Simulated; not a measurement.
# LaN: what the functional changes, part 2 of 2

Aim: hold the geometry of LaN and change the functional (LDA, PBEsol, r²SCAN), with LAPW and PAW, to see how pressure and electronic structure move. Some runs scale the volume too.

Several functionals; a database cell (COD). The steps go on from the part before.

## Step 10: r²SCAN, LAPW

Input file input.yaml:

```yaml
crystal:
  lattice:
    - [0.0, 2.645, 2.645]
    - [2.645, 0.0, 2.645]
    - [2.645, 2.645, 0.0]
  atoms:
    - { symbol: La, position: [0.0, 0.0, 0.0] }
    - { symbol: "N", position: [0.5, 0.5, 0.5] }
kpoints:
  mp_grid: { grid: [9, 9, 9] }
  band_path:
    path:
      - [0.0, 0.0, 0.0]
      - [0.5, 0.0, 0.5]
      - [0.625, 0.25, 0.625]
      - [0.375, 0.375, 0.75]
      - [0.0, 0.0, 0.0]
      - [0.5, 0.5, 0.5]
      - [0.5, 0.25, 0.75]
      - [0.5, 0.0, 0.5]
    npoints: 5
scf:
  occupations: { method: fermi_dirac, width: 0.03 }
hamiltonian:
  xc: r2scan
  pseudopotentials: { kind: all_electron, lapw: { basis_error: 0.0005 } }
output:
  forces: true
  stress: true
  eigenvalues: true
```

Log (excerpt; [...] marks lines left out):

```text
LAPW: plane waves up to 7.713 Å⁻¹, error target 5.0e-4 eV per atom; small_component_spin mean_spin; N in spheres of 1.224 Å, 7 of its electrons in bands, Dirac shells []; La in spheres of 1.421 Å, 29 of its electrons in bands, Dirac shells []
[...]
Pseudopotentials: kind: all_electron
Pseudopotential: La, LAPW, valence charge 29, Koelling and Harmon's equation, gaussian nucleus
Pseudopotential: N, LAPW, valence charge 7, Koelling and Harmon's equation, gaussian nucleus
Functional definition: r2SCAN
[...]
Crystal: 2 atoms, lattice volume = 37.009 Å³
Basis set: ecut = 226.66597087014313 eV, 283 PW (Γ), exchange–correlation at level 3
Bands: 22, of which v1, the nominal top of the filled ones, is band 18 counted from 1 (17 counted from 0)
Symmetry: 48 space group operations
Space group: Fm-3m (ITA 225), of the structure as read, at distance tolerance 3.3e-5 Å
k-points: 35 of 729
[...]
the basis was enlarged: its passes take 4.9 MiB over the memory plan, 1 of 1 planned eigensolver slots
[...]
SCF iter   9: F=-232630.996472 eV  HF=-232630.996472 eV  |F-HF|=1.95e-9  |Δ(HF+E_count)|=   1.95e-5  Δρ=2.55e-6  dr2=3.04e-9  dr2_τ=2.87e-9  ethr=3.34e-9  ⟨swp⟩=3.0  Hψ=2708  notcnv=0
[...]
NSCF: frozen V_eff on 36 k-points
SCF converged after 9 iterations
Free energy (F): -232630.996472 eV
[...]
E sigma→0 (E₀):  -232630.996431 eV
Entropy (-TS):   -0.000081 eV (-0.040 meV/atom)
Fermi energy:    14.894292 eV
[...]
--- Forces (eV/Å), atoms counted from 1 ---
  atom   1  La    -0.00000000     0.00000000    -0.00000000
  atom   2  N      0.00000000    -0.00000000    -0.00000000
[...]
--- Stress (GPa, compression-positive) ---
        1.219881       0.000000      -0.000000
        0.000000       1.219881      -0.000000
       -0.000000      -0.000000       1.219881
  P = ⅓ Tr σ = 1.2199 GPa (12.199 kbar)
--- Band table (eV; the first three rows and the last of 35) ---
[... band rows left out ...]
[...]
```

Run time: 18 s. Hardware: 1 thread, shared host.

Result: pressure 1.22 GPa; gap 0.16 eV, direct at X.

## Step 11: r²SCAN, PAW

Changes to input.yaml since step 10:

```diff
@@ -25,3 +25,3 @@
   xc: r2scan
-  pseudopotentials: { kind: all_electron, lapw: { basis_error: 0.0005 } }
+  pseudopotentials: { kind: paw }
 output:
@@ -30 +30,2 @@
   eigenvalues: true
+  efg: { contact_densities: true }
```

Log (excerpt; [...] marks lines left out):

```text
La: output.efg is read without spin–orbit coupling, which moves field gradients at and beside such atoms by some per cent and up to a factor of two; PAW files take it under magnetization.noncollinear and magnetization.spin_orbit
[...]
Pseudopotentials: kind: paw
Pseudopotential: La, paw, valence charge 11, recommended cutoff 500 eV (meta_gga)
Pseudopotential: N, paw, valence charge 5, recommended cutoff 500 eV (meta_gga)
Functional definition: r2SCAN
[...]
Crystal: 2 atoms, lattice volume = 37.009 Å³
Basis set: ecut = 500 eV, 941 PW (Γ), exchange–correlation on 120×120×120 points (64 copies of the dense FFT grid, shifted against one another)
Bands: 12, of which v1, the nominal top of the filled ones, is band 8 counted from 1 (7 counted from 0)
Symmetry: 48 space group operations
Space group: Fm-3m (ITA 225), of the structure as read, at distance tolerance 3.3e-5 Å
k-points: 35 of 729
[...]
Fermi energy:    11.838444 eV
[...]
--- Forces (eV/Å), atoms counted from 1 ---
  atom   1  La    -0.00000000    -0.00000000    -0.00000000
  atom   2  N      0.00000000    -0.00000000     0.00000000
[...]
--- Stress (GPa, compression-positive) ---
        1.159550       0.000000      -0.000000
        0.000000       1.159550      -0.000000
       -0.000000       0.000000       1.159550
  P = ⅓ Tr σ = 1.1596 GPa (11.596 kbar)
--- PAW observables at the nuclei: V_zz in 10²¹ V/m², potentials from the cell's mean, atoms counted from 1 ---
  atom   1  La V_zz =    +0.000000   η = 0.0000   by run symmetry: forbidden
            electrostatic potential = -9878.171545 V   contact ρ = 2245804.369809 e/Å³
  atom   2  N  V_zz =    +0.000000   η = 0.0000   by run symmetry: forbidden
            electrostatic potential = -521.955913 V   contact ρ = 1413.234214 e/Å³
--- Band table (eV; the first three rows and the last of 35) ---
  k-point 0: bands = ["-20.5468", "-3.1398", "-3.1398", "-3.1398", "-0.9813", "11.2369", "11.2369", "11.2369", "14.7872", "14.7872", "14.7872", "15.1791"]
[...]
```

It took 13 s on 1 thread, shared host.

Read from it: pressure 1.16 GPa; gap 0.16 eV, direct at X.

## Step 12: Comparison

```
                        run  pressure (GPa)  gap on the k mesh (eV)  SCF cycles, all passes
                  LDA, LAPW           -5.43                    none                      10
                   LDA, PAW           -5.49                    none                       6
   LDA, LAPW, volume × 1.04           -9.46                    0.14                      10
    LDA, PAW, volume × 1.04           -9.51                    0.14                       6
               PBEsol, LAPW           -2.81                    none                       9
                PBEsol, PAW           -2.87                    none                       6
PBEsol, LAPW, volume × 0.96            2.59                    none                       9
 PBEsol, PAW, volume × 0.96            2.53                    none                       6
               r²SCAN, LAPW            1.22                    0.27                       9
                r²SCAN, PAW            1.16                    0.27                       7
```

## Step 13: Results

This closing draws on all 2 parts.

| quantity | value |
| --- | --- |
| pressure, LDA (LAPW) | -5.43 GPa |
| pressure, PBEsol (LAPW) | -2.81 GPa |
| pressure, r²SCAN (LAPW) | 1.22 GPa |
| pressure, LDA, LAPW, volume × 1.04 | -9.46 GPa |
| pressure, PBEsol, LAPW, volume × 0.96 | 2.59 GPa |
| gap, LDA | none |
| gap, PBEsol | none |
| gap, r²SCAN | 0.16 eV |

At the same cell the pressure rises in the order LDA (-5.4 GPa) < PBEsol (-2.8 GPa) < r²SCAN (1.2 GPa) (LAPW): the lower it is, the smaller the cell that the functional wants. A straight line through the two PBEsol volumes puts zero pressure near 18.12 Å³/atom. Over the pairs set side by side here (LDA, LDA, PBEsol, PBEsol, r²SCAN), PAW stays within 0.06 GPa of LAPW. Spin-orbit coupling is left out, though the cell holds La; in elements this heavy it can shift bands and gaps by tenths of an eV.
